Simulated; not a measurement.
Stress against strain in TePt

```xyz
4
Lattice="4.1110 0.0000 0.0000 -2.0555 3.5602 0.0000 0.0000 0.0000 5.4460" Properties=species:S:1:pos:R:3 pbc="T T T"
Te    0.0000    2.3735    1.3615
Te    2.0555    1.1867    4.0845
Pt    0.0000    0.0000    0.0000
Pt    0.0000    0.0000    2.7230
```

Atom numbers follow the list: Te1, Te2, Pt3, Pt4.

The geometry is COD entry 1523756, unchecked; take it as a test cell.

No spin–orbit coupling, which matters for the heavy atoms here.

All numbers below come from an electronic-structure code, DFT, LDA, all-electron LAPW, scalar-relativistic.

The runs use a Γ-centred 9×9×6 k mesh, Fermi–Dirac smearing of 0.05 eV, basis error target 1 meV/atom, no spin polarisation.

The strain is applied along the Cartesian axes of the cell as listed (the other components stay zero). Fractional coordinates are held (clamped ions).

σ is the change of stress from the unstrained cell, whose pressure is 8.63 GPa (positive in compression); in σ tension is positive, so slopes are stress–strain coefficients at that pressure. In a metal the k mesh adds noise.

Only quantities that a quadratic follows smoothly over the whole series are listed; rougher ones are left out.

| εzz | σzz (GPa) | σxx (GPa) |
| --- | --- | --- |
| -0.0200 | -6.59 | -2.98 |
| 0.0000 | 0.00 | 0.00 |
| 0.0100 | 2.84 | 1.39 |
| 0.0200 | 5.42 | 2.72 |

Question: Fit the series and read off the stiffness at zero strain.

Answer: Least-squares fits y = p0 + p1 x + p2 x² to the rows give σzz (GPa): p1 = 300, p2 = -1400; σxx (GPa): p1 = 142, p2 = -320. So C33 = 300 GPa and C13 = 142 GPa, for these axes.

Question: One run, at εzz = -0.0100, is withheld. Predict its row.

Answer: The fits give -3.15, -1.46; the run gave -3.13, -1.46.

Run times: 5 timed runs behind this (inputs of 4 atoms) needed 72 s to 2.2 min of wall time each (median 2.1 min), on one thread of Arm Neoverse V1 or Intel Xeon 6975P-C (Granite Rapids). Launch command: `dft run input.yaml --threads 1 --pin off --max-ram 4096MiB --backend cpu --events-out ev --progress --plain --runs-dir out`. The hosts were shared, so the times are rough. The program was a development build.
